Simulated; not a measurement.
**AlGaAs₂: energy along a strain**

AlGaAs₂, R3m, a = 4.057 Å, c = 19.872 Å. The structure is a Materials Project entry; whether it is the stable form wasn't checked. The program: PBE, PAW, 420 eV, Γ-centred 12×12×12 mesh on 4 atoms, Gaussian smearing 0.05 eV; no spin polarisation. Cell vectors (Å): 2.029 1.171 6.624; -2.029 1.171 6.624; 0.000 -2.342 6.624. The cell is strained by x per cent times the pattern (1 1 0 0 0 0) in the order xx yy zz yz xz xy (engineering shears), with fractional coordinates held. y is the free energy over the start, V0 = 23.607 Å³/atom.

| x (%) | y (meV/atom) |
| --- | --- |
| -4.00 | 46.82 |
| -2.00 | 10.98 |
| 0.00 | 0.00 |
| 1.00 | 2.47 |
| 3.00 | ? |
| 4.00 | 36.06 |

Problem. Fit y = c2 x² + c3 x³ to the other rows, get the stiffness along the pattern, and predict the missing energy.

Solution. Least squares on the rows shown. y = 2.5895 x² − 0.084018 x³. The clamped-ion stiffness p·C·p = 2 × 25.90 eV × 160.2 / 23.607 Å³ = 351 GPa. At x = 3.00 the fit asked for gives 21.04 meV/atom. The run gave 20.93 meV/atom, so the fit is 0.11 meV/atom too high, a small miss on the scale of the series.

Compression costs more than extension: 46.82 meV/atom at -4.00 % against 36.06 at 4.00 %, which is the asymmetry the negative cubic coefficient describes. The usual cause is bond anharmonicity, as shortening bonds raises the overlap repulsion steeply, while stretching them meets a softening attraction. The pattern changes the basal area at fixed c, so it mixes a volume change with shear. In a tetrahedral, zinc-blende-derived network, which the cell metric suggests here, it loads the bonds inclined to the c axis and bends the bond angles, but leaves bonds along c unchanged in length. The fit lies slightly above the computed energies at -2.00, 1.00 and 3.00 %, which hints at a small positive quartic term that the cubic form partly absorbs into its curvature. The 351 GPa is twice the sum of C11 and C12, not a Young's or biaxial modulus with a stress-free c axis. Trigonal symmetry lets the sublattices shift along c under this strain, so the relaxed-ion value can only be equal or lower.

Cost: 6 of the runs behind this (PBE single point; inputs of 4 atoms) took 79 s to 2.3 min of wall time each (median 97 s), on one thread of Arm Neoverse N1. Launch command: `dft run input.yaml --threads 1 --pin off --max-ram 2560MiB --backend cpu --events-out ev --progress --plain --runs-dir out`. The hosts were shared with other jobs. The program was a development build.
